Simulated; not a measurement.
ZrO2, 12 atoms in the cell. Symmetry: Pca2_1, No. 29, orthorhombic system. Conventional cell: a = 5.260 Å, b = 5.068 Å, c = 5.077 Å, α = 90.00°, β = 90.00°, γ = 90.00°. Zr (site symmetry 1) is surrounded by 7 O at 2.05 to 2.26 Å. O (site symmetry 1) has 4 Zr at 2.11 to 2.26 Å as nearest neighbours. O (site symmetry 1) has 3 Zr at 2.05 to 2.15 Å as nearest neighbours. Measurements of this composition are mostly on another form, of space group No. 14.

* Program: an electronic-structure code
* Task: band structure
* Functional: r2SCAN
* Potentials or basis: built-in PAW
* Cutoff: 500 eV (not typed: the program's choice for these potentials)
* k mesh: 5 × 5 × 5
* Occupations: fermi-dirac, width 0.05 eV
* Spin: no spin polarisation
* Path: [["G", "X", "S", "Y", "G", "Z", "U", "R", "T", "Z"], ["Y", "T"], ["U", "X"], ["S", "R"]]
* Points for each segment of the path: 10

Potentials or basis: built-in PAW.

The run is started by

```console
$ dft run input.yaml --threads 4 --pin off --max-ram 11264MiB --backend cpu --events-out ev --progress --plain --runs-dir out
```

Hardware: 4 threads of Intel(R) Xeon(R) Processor @ 2.70GHz (shared host).

Question: Estimate the wall time of this run.

Answer: Wall time 45 s on 4 threads of Intel(R) Xeon(R) Processor @ 2.70GHz, with other jobs on the host, peak memory 1.4 GiB. Counts: scf iterations 8, plane waves 3447, k points 27, bands 78.
